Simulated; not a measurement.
# Density of states of YbAg

```xyz
2
Lattice="3.6787 0.0000 0.0000 0.0000 3.6787 0.0000 0.0000 0.0000 3.6787" Properties=species:S:1:pos:R:3 pbc="T T T"
Yb    1.8394    1.8394    1.8394
Ag    0.0000    0.0000    0.0000
```

Conventional cell: a = 3.679 Å, b = 3.679 Å, c = 3.679 Å, α = 90.00°, β = 90.00°, γ = 90.00°. Around Yb (atom 1) lie 8 Ag at 3.19 Å. Ag (atom 2) has 8 Yb at 3.19 Å as nearest neighbours.

The cell is COD entry 2310067, as deposited and not checked against the literature; nothing was relaxed.

Where the f shell is localised, expect the real compound to differ from this run without U.

No spin–orbit coupling, which matters for the heavy atoms here.

Computed with an electronic-structure code, DFT, PBE, all-electron LAPW, scalar-relativistic.

Settings: a Γ-centred 11×11×11 k mesh, Fermi–Dirac smearing of 0.05 eV, basis error target 0.5 meV/atom, no spin polarisation.

States per eV and cell, averaged over 0.4 eV, from -6.2 to 3.2 eV, with energies (bin centres) from the Fermi level; empty bins are left out. The partial columns, the largest 5 alone, are projections on Löwdin-orthogonalised atomic shells (those that the program's projection atoms carry: the occupied ones and, for some elements, an empty d or f shell; other empty shells have no column), summed over atoms of an element. Weights on diffuse s and p shells depend on that basis and aren't pure angular character.

| E (eV) | total | Yb 4f | Ag 4d | Yb 5d | Yb 6s | Ag 5s |
| --- | --- | --- | --- | --- | --- | --- |
| -6.1 | 0.05 | 0.00 | 0.00 | 0.00 | 0.03 | 0.02 |
| -5.7 | 0.18 | 0.00 | 0.01 | 0.01 | 0.09 | 0.07 |
| -5.3 | 1.13 | 0.00 | 0.73 | 0.09 | 0.17 | 0.12 |
| -4.9 | 12.78 | 0.02 | 11.64 | 0.60 | 0.26 | 0.19 |
| -4.5 | 10.32 | 0.02 | 9.89 | 0.23 | 0.04 | 0.10 |
| -4.1 | 1.66 | 0.00 | 1.38 | 0.08 | 0.08 | 0.10 |
| -3.7 | 0.46 | 0.00 | 0.11 | 0.11 | 0.10 | 0.12 |
| -3.3 | 0.54 | 0.00 | 0.08 | 0.17 | 0.11 | 0.15 |
| -2.9 | 0.68 | 0.00 | 0.08 | 0.24 | 0.12 | 0.20 |
| -2.5 | 0.77 | 0.01 | 0.09 | 0.32 | 0.08 | 0.24 |
| -2.1 | 0.81 | 0.01 | 0.08 | 0.42 | 0.04 | 0.24 |
| -1.7 | 0.74 | 0.02 | 0.06 | 0.40 | 0.04 | 0.19 |
| -1.3 | 0.54 | 0.05 | 0.03 | 0.27 | 0.07 | 0.09 |
| -0.9 | 0.75 | 0.20 | 0.03 | 0.30 | 0.12 | 0.06 |
| -0.5 | 24.19 | 22.95 | 0.10 | 0.78 | 0.18 | 0.07 |
| -0.1 | 12.25 | 11.19 | 0.06 | 0.70 | 0.16 | 0.05 |
| 0.3 | 1.55 | 0.33 | 0.05 | 0.85 | 0.13 | 0.04 |
| 0.7 | 1.17 | 0.07 | 0.04 | 0.76 | 0.05 | 0.04 |
| 1.1 | 1.27 | 0.03 | 0.04 | 0.89 | 0.03 | 0.04 |
| 1.5 | 1.73 | 0.01 | 0.07 | 1.42 | 0.02 | 0.04 |
| 1.9 | 1.49 | 0.00 | 0.05 | 1.35 | 0.01 | 0.02 |
| 2.3 | 0.84 | 0.00 | 0.03 | 0.66 | 0.03 | 0.03 |
| 2.7 | 2.41 | 0.01 | 0.05 | 1.82 | 0.31 | 0.06 |
| 3.1 | 1.57 | 0.01 | 0.03 | 1.12 | 0.24 | 0.06 |

Q: Which of the resolved shells contributes most within 0.3 eV of the Fermi level?

A: Yb 4f, with 87 % of all states there; Yb 5d follows with 9 %.

Q: Where is the centre of the filled Yb 4f states between -14 eV and the top of the filled states?

A: -0.35 eV from the Fermi level.

Cost: the run behind this (2 atoms in its input) needed 40 s (wall time) on one thread (processor not recorded). Command: `dft run input.yaml --threads 1 --pin off --max-ram 3072MiB --backend cpu --events-out ev --progress --plain --runs-dir out`. The program was a development build.
